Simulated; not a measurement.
**SCF questions for MgO**

MgO is taken as a measured crystal structure (space group Fm-3m), 2 atoms in the cell. The computed pressure is over 10 GPa in size, so the cell is far from the computed equilibrium volume. Source: COD entry 9006777; it may be a high-temperature, high-pressure or metastable form.

```
CELL_PARAMETERS angstrom
0.00000 2.17900 2.17900
2.17900 0.00000 2.17900
2.17900 2.17900 0.00000
ATOMIC_POSITIONS crystal
Mg 0.00000 0.00000 0.00000
O 0.50000 0.50000 0.50000
```

Numbers behind element symbols give the atom's place in this list.

Theory: DFT, r2SCAN, PAW, plane waves, scalar-relativistic in a development build ahead of 0.2.0.

```json
{"Plane-wave cutoff": "500 eV", "k-point mesh": "8×8×8 (Γ-centred)", "Occupations": "Gaussian smearing, 0.02 eV", "Valence electrons": "16", "Spin": "off"}
```

The starting density is a sum of atomic densities corrected by a trained network, so it is already close to self-consistency.

Gaps of semilocal functionals run low against measured ones.

Default run: converged in 6 iterations, with a gap of 4.66 eV on the k-mesh. The search for lower states is off, and runs that name a mixer don't switch to direct minimisation.

Q: What happens with cutoff 600 eV?

A: Converged in 6 iterations: free energy shifted by -1.7 meV/atom.

Q: What happens with Broyden, β 0.9, history 8, no preconditioner (limit 70 iterations)?

A: Converged in 6 iterations: the same free energy.

Q: What happens with direct minimisation (limit 150 iterations)?

A: Converged in 5 iterations: the same free energy.

Q: Change to 0 bands beyond the filled ones (limit 70 iterations). Does it converge, and to what?

A: Input refused. inconsistent input (scf.n_extra_bands, scf.occupations.method): n_bands = 8 leaves no empty band above the 8 bands per channel that the deck's 16 electrons occupy, and the occupations search for the Fermi level (a smearing at a finite width, or tetrahedra): [...]

Q: Rank these settings by the iterations they needed, fewest first.
A. 1 band beyond the filled ones
B. direct minimisation
C. linear mixing, β 0.5, no preconditioner

A: B (5), A (6), C (9).

Time and hardware: 6 of the runs behind this (inputs of 2 atoms) needed 0.92 to 1.7 s of wall time each (median 1.1 s), on 2 threads of Arm Neoverse V1. Launch command: `dft run input.yaml --threads 2 --pin off --max-ram 5120MiB --backend cpu --events-out ev --progress --plain --runs-dir out`. The hosts were shared with other jobs.
